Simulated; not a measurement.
This session for a test of the smearing width of HfCr2, space group Fd-3m with the program, Python API holds a mistake.

The cells in order, each with its output:

**Cell 1**
```python
import dft as az
import numpy as np
from tabulate import tabulate
```

**Cell 2**
```python
vectors = np.array([
    [0.0, 3.524578, 3.524578],
    [3.524578, 0.0, 3.524578],
    [3.524578, 3.524578, 0.0],
])
xtal = (
    az.Lattice.of(vectors)
    .atom("Hf", (0.5, 0.5, 0.5))
    .atom("Hf", (0.75, 0.75, 0.75))
    .atom("Cr", (0.125, 0.125, 0.125))
    .atom("Cr", (0.625, 0.125, 0.125))
    .atom("Cr", (0.125, 0.625, 0.125))
    .atom("Cr", (0.125, 0.125, 0.625))
    .moments(Cr=3)
)
```

**Cell 3**
```python
xtal.resolved().tree()["lattice"]
```
Output:
```text
((0.0, 3.524578, 3.524578), (3.524578, 0.0, 3.524578), (3.524578, 3.524578, 0.0))
```

**Cell 4**
```python
calculation = xtal.calculation()
calculation = calculation.functional(az.Functional.LDA)
calculation = calculation.basis(30 * az.bohr)
calculation = calculation.kpoints(6, 6, 6)
calculation = calculation.spin("collinear")
calculation = calculation.stress()
```
Output:
```text
Traceback (most recent call last):
  File "<cell 4>", line 3, in <module>
    calculation = calculation.basis(30 * az.bohr)
  ...
dft.errors.InputError: .basis: cutoff is an energy (a number in eV, or e.g. 30 * az.Ry), got a length: Length(angstrom=15.87531632709)
```

Find the fault and give the corrected session.

The fault: the cutoff is given as a length, not an energy. Mended:

```diff
--- before
+++ after
@@
 calculation = calculation.functional(az.Functional.LDA)
-calculation = calculation.basis(30 * az.bohr)
+calculation = calculation.basis(420)
 calculation = calculation.kpoints(6, 6, 6)
```

Run as a notebook:

(earlier cells as before)

**Cell 4**
```python
calculation = xtal.calculation()
calculation = calculation.functional(az.Functional.LDA)
calculation = calculation.basis(420)
calculation = calculation.kpoints(6, 6, 6)
calculation = calculation.spin("collinear")
calculation = calculation.stress()
```

**Cell 5**
```python
rows = []
for value in [0.5, 0.3, 0.2, 0.1]:
    report = calculation.occupations("cold", width=value).run(threads=1, backend="cpu").report
    rows.append((value, report["free_energy_ev"] / len(report["lattice"]["sites"]), report["n_iterations"], sum(report["stress_gpa"][i][i] for i in range(3)) / 3, report["magnetization_mub"], report["n_kpoints"]))

print(tabulate(rows, headers=["width (eV)", "F/atom (eV)", "iterations", "P (GPa)", "moment (muB)", "k-points"], floatfmt=".4f", tablefmt="github"))

# the last row is the reference
for row in rows[:-1]:
    shift = 1000 * (row[1] - rows[-1][1])
    print(f"{row[0]}: {shift:+.2f} meV/atom" + ("  (within 2 meV)" if abs(shift) < 2 else ""))
```
Output:
```text
RunWarning: the starting moments were not kept: the SCF closed with an absolute magnetisation of 3.4e-6 μB, where they sum to 12 μB in size (4 sites). That is at most 0.1 of that sum. Measured as dr2_m measures the in/out step, that magnetisation stands 1.6e-12 eV from none, at or under the dr2_threshold of 1.0e-7 eV: [...]
|   width (eV) |   F/atom (eV) |   iterations |   P (GPa) |   moment (muB) |   k-points |
|--------------|---------------|--------------|-----------|----------------|------------|
|       0.5000 |    -7374.3838 |           17 |  -10.7890 |         0.0000 |         16 |
|       0.3000 |    -7374.4043 |           15 |   -9.7395 |         0.0000 |         16 |
|       0.2000 |    -7374.4066 |           16 |   -9.6120 |         0.0000 |         16 |
|       0.1000 |    -7374.4059 |           16 |   -9.6201 |         0.0000 |         16 |
0.5: +22.14 meV/atom
0.3: +1.62 meV/atom  (within 2 meV)
0.2: -0.63 meV/atom  (within 2 meV)
```

The SCF didn't keep the moments it started from (some shrank, vanished or turned); what is printed is the state reached. For a metal this k-point mesh is coarse: on a finer one energies can move by several to tens of meV an atom and pressures by half a GPa or more, differences at one mesh by less. The overall sign of a collinear moment is arbitrary, and semilocal functionals can give small moments to compounds that are paramagnetic. The narrowest width needs the finest mesh, so the last row is no converged reference. Pressure is positive in compression. Spin-orbit coupling, which matters for elements this heavy, is left out. At these settings the cell as given stands under about -10 GPa, so it isn't at this functional's equilibrium volume. The structure comes from a database of computed cells and needn't be a stable or known phase. Warnings are shown shortened and without file and line. Timing: 110 s on 1 thread of Arm Neoverse V2, on a shared host, peak memory 0.57 GiB.
